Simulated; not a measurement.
Crystal: Cr2C.

```
Cr C
1.0
     2.81554    0.00000    0.00000
    -1.40777    2.43833    0.00000
     0.00000    0.00000    4.23092
Cr C
2 1
Direct
  0.33333 0.66667 0.75329
  0.66667 0.33333 0.24671
  0.00000 0.00000 0.50000
```

The cell comes from a database or a generator and needn't be the stable form of this composition.

Base run:

```yaml
Program: an electronic-structure code
Functional: PBEsol
Potentials_or_basis: built-in PAW
Cutoff: "420 eV (not typed: the program's choice for these potentials)"
k_mesh: 9 × 9 × 5
Occupations: fermi-dirac, width 0.05 eV
Spin: collinear spin, ferromagnetic start
Starting_moments: "[1.5, 1.5, 0.0] μB"
Fixed_moment: 3 μB
```

Its results: pressure 10.3 GPa; site moments Cr +1.23; C -0.07 μB; largest force 0.133 eV/Å.

**Question.** The run is repeated on the same cell with these changes: fixed moment from 3 μB to 1.5 μB; moments at the start from [1.5, 1.5, 0.0] to [0.75, 0.75, 0.0]. What comes out?

**Answer.** Pressure -0.7 GPa; site moments Cr +0.64; C -0.04 μB; largest force 0.155 eV/Å.

Caveats: the total moment is fixed, so each spin has its own Fermi level; the PAW data sets come from PBE, with cores solved anew for the run's functional, which leaves a small shift of forces and pressure; the thresholds are loose for stress.

Run times: two timed runs behind this (PBEsol single point; inputs of 3 atoms) took 1.8 s of wall time each, on 2 threads of AMD EPYC 7R13 (Zen 3). Launch command: `dft run input.yaml --threads 2 --pin off --max-ram 5632MiB --backend cpu --events-out ev --progress --plain --runs-dir out`. The hosts were shared, and the program was a development build.
